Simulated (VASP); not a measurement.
CuF2:

```xyz
6
Lattice="3.2914 0.0000 0.0000 0.0000 4.5233 0.0000 -2.6905 0.0000 4.5735" Properties=species:S:1:pos:R:3 pbc="T T T"
Cu    0.3005    2.2617    2.2868
Cu    1.6457    0.0000    0.0000
F     0.3756    0.9082    3.6273
F    -1.1199    3.1699    3.2330
F     1.7209    1.3534    1.3406
F     0.2253    3.6151    0.9462
```

The cell is a database's computed one.

| Quantity | Value |
| --- | --- |
| Program | VASP 6.6.1 |
| Task | relaxation of cell and atoms |
| Functional | LDA |
| Potentials or basis | VASP PAW LDA potentials, release 64 (Cu, F) |
| Cutoff | 600 eV |
| k mesh | 12 × 8 × 8 |
| Occupations | gaussian, width 0.1 eV |
| Spin | no spin polarisation |

At the start: pressure -6.5 GPa; volume 11.35 Å³/atom.

Problem. How do energy, volume and symmetry change on relaxing?

Solution. Over 41 steps the energy falls by 20.5 meV/atom and the volume is 10.54 Å³/atom (-7.2 %); space group P2_1/c (No. 14, to 0.05 Å).

The path:
```tsv
step	energy change (eV)	largest force (eV/Å)	pressure (GPa)	volume (Å³)
1	0.0000	0.1883	-6.48	68.09
3	-0.0782	0.0069	0.13	64.63
5	-0.1039	0.0534	0.17	64.11
7	-0.1103	0.0977	0.49	63.63
9	-0.1135	0.0523	-0.82	64.11
11	-0.1190	0.0530	0.07	63.53
13	-0.1200	0.0363	-0.05	63.52
15	-0.1206	0.0179	0.17	63.37
17	-0.1210	0.0175	0.13	63.36
19	-0.1221	0.0111	-0.12	63.37
21	-0.1222	0.0058	-0.21	63.39
23	-0.1223	0.0104	0.01	63.27
25	-0.1224	0.0071	0.08	63.25
27	-0.1224	0.0099	0.12	63.22
29	-0.1225	0.0094	-0.06	63.29
31	-0.1226	0.0081	-0.09	63.28
33	-0.1226	0.0162	-0.10	63.27
35	-0.1227	0.0150	0.04	63.21
37	-0.1227	0.0144	0.09	63.17
39	-0.1228	0.0056	0.01	63.20
41	-0.1228	0.0020	-0.01	63.22
```

Final structure:
```
CELL_PARAMETERS angstrom
3.05357 0.00000 -0.16772
0.00000 4.54480 0.00000
-2.73179 0.00000 4.70545
ATOMIC_POSITIONS crystal
Cu 0.50000 0.50000 0.50000
Cu 0.50000 0.00000 0.00000
F 0.78899 0.20459 0.79605
F 0.21101 0.70459 0.70395
F 0.78899 0.29541 0.29605
F 0.21101 0.79541 0.20395
```

Caveat: the run has no spin polarisation.

The LDA cell relaxation behind this (6 atoms in its input) needed 1.8 h of wall time on one MPI rank of Intel Xeon 6975P-C (Granite Rapids). The command was `mpirun -np 1 vasp_std > vasp.out`. The host was shared with other jobs, which can slow a run.
